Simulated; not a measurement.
Cell and atoms are relaxed with the symmetry kept. Start:

```
Y Hg
1.0
     3.68200    0.00000    0.00000
     0.00000    3.68200    0.00000
     0.00000    0.00000    3.68200
Y Hg
1 1
Direct
  0.50000 0.50000 0.50000
  0.00000 0.00000 0.00000
```

All numbers below come from DFT PBE, scalar-relativistic, plane waves, PAW.

Cutoff 420 eV; k points 12×12×12 on the computed 2-atom cell (Γ-centred); Gaussian smearing, width 0.10 eV; no spin polarisation.

What does it relax to?

The volume rises by 0.93 Å³/atom to 25.89 Å³/atom, and the energy falls by 7.4 meV/atom. Final structure:
```cif
data_structure
_symmetry_space_group_name_H-M 'Pm-3m'
_symmetry_Int_Tables_number 221
_cell_length_a 3.7274
_cell_length_b 3.7274
_cell_length_c 3.7274
_cell_angle_alpha 90.000
_cell_angle_beta 90.000
_cell_angle_gamma 90.000
_cell_volume 51.79
loop_
_atom_site_label
_atom_site_type_symbol
_atom_site_symmetry_multiplicity
_atom_site_Wyckoff_symbol
_atom_site_fract_x
_atom_site_fract_y
_atom_site_fract_z
_atom_site_occupancy
Y1 Y 1 b 0.50000 0.50000 0.50000 1
Hg1 Hg 1 a 0.00000 0.00000 0.00000 1
```

Spin–orbit coupling is left out, which can shift energies with elements as heavy as these.

A run of the PBE cell relaxation behind this (2 atoms in its input) took 12 s (wall time) on one thread of Intel Xeon 6975P-C (Granite Rapids), with a peak memory of 0.41 GiB. Launch command: `dft run input.yaml --threads 1 --pin off --max-ram 2560MiB --backend cpu --events-out ev --progress --plain --runs-dir out`. The host was shared, and the program was a development build.
